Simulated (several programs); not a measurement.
A 9-atom cell of Ba3Cd2Sb4 from a published structure, relaxed with r2SCAN in the unnamed code, was computed with several methods. The symmetry is C2/m (No. 12, monoclinic); a = 18.092 Å, b = 4.901 Å, c = 7.792 Å, β = 112.3° in the conventional setting, 35.52 Å³ an atom. Ba has 7 Sb at 3.57–3.78 Å and 3 Cd at 3.73–3.81 Å; Ba has 6 Sb at 3.47–3.49 Å; Cd has 4 Sb at 2.93–2.98 Å and 3 Ba at 3.73–3.81 Å; Sb has 3 Cd at 2.93–2.98 Å and 4 Ba at 3.47–3.69 Å; Sb has 1 Sb at 2.83 Å and 1 Cd at 2.97 Å and 6 Ba at 3.49–3.78 Å. Spin-unpolarised calculation; the starting structure is a published one, and the numbers are computed.

```
CELL_PARAMETERS angstrom
9.04607 -2.45068 -0.00470
9.04607 2.45068 -0.00470
-2.95058 0.00000 7.21228
ATOMIC_POSITIONS crystal
Ba 0.14271 0.14271 0.59008
Ba 0.85729 0.85729 0.40992
Ba 0.00000 0.00000 0.00000
Cd 0.33151 0.33151 0.02995
Cd 0.66849 0.66849 0.97005
Sb 0.20710 0.20710 0.19378
Sb 0.79290 0.79290 0.80622
Sb 0.49645 0.49645 0.31520
Sb 0.50355 0.50355 0.68480
```

Gaps and times are for a single point on this cell; volume and bulk modulus come from each method's own relaxation or energy curve at fixed shape, which is too stiff where a cell has free coordinates or axes. Times are rough, from shared hosts (Arm Neoverse V1; NVIDIA H100 80GB HBM3), and each method has its own mesh and cell size. A double dagger marks a value from a curve with shape and coordinates held. A star marks a curve whose lowest point is an end point. PM7 (MOPAC) treats a cluster of cells at its zone centre, which samples few k points: where these miss a band edge, the gap comes out too large for that reason alone. Gaps from k meshes are read at a limited set of points (mesh, symmetry points, PBE's band edges), so each method's own least gap may be somewhat smaller. xTB and the PM methods were fitted mostly to molecules, and can miss a solid's gap by electronvolts. Minimal bases can be far off for gaps. Times of the plane-wave rungs are withheld (a dash), since they come from other jobs, hosts and meshes; the meshes of hybrids and Hartree-Fock don't converge their gaps to the digits shown. d marks a direct gap, i an indirect one (no mark: not told apart), a dash a value that wasn't computed or didn't pass its checks.

```
                          method              kind      gap (eV)  own volume (Å³/atom)  bulk modulus (GPa)  atoms computed  processor time
light PBE (260 eV, its own mesh)  light plane-wave  overlap 0.11                     –                   –               9            10 s
                         PBE+SOC         semilocal  overlap 0.11                     –                   –               9               –
                  PBE/SZV (CP2K)       small basis        0.45 i               39.67*‡                   –               9               –
                             PBE         semilocal  overlap 0.17                 35.78                 35‡               9               –
                 PBE/DZVP (CP2K)       small basis  overlap 0.20                36.79‡                 34‡               9               –
                           HSE06            hybrid        0.06 i                     –                   –               9               –
                          r2SCAN         semilocal  overlap 0.06                 35.52                 39‡               9               –
                     PM7 (MOPAC)    semi-empirical          2.57                     –                   –         cluster               –
```

Q: How far from the measured values lie the methods that can be set against them?

A:
- Volume, measured 34.31 Å³ an atom: PBE +4.3 %, r2SCAN +3.5 %.
The calculations are for a static lattice; samples hold vibrations, temperature and, in optical gaps, excitons. A measured value is shown where most reports agree with it, and only for the quantities listed. Sources: 34.31 Å³ an atom (120 K; Crystallography Open Database).

Only the rows marked +SOC include spin-orbit coupling.
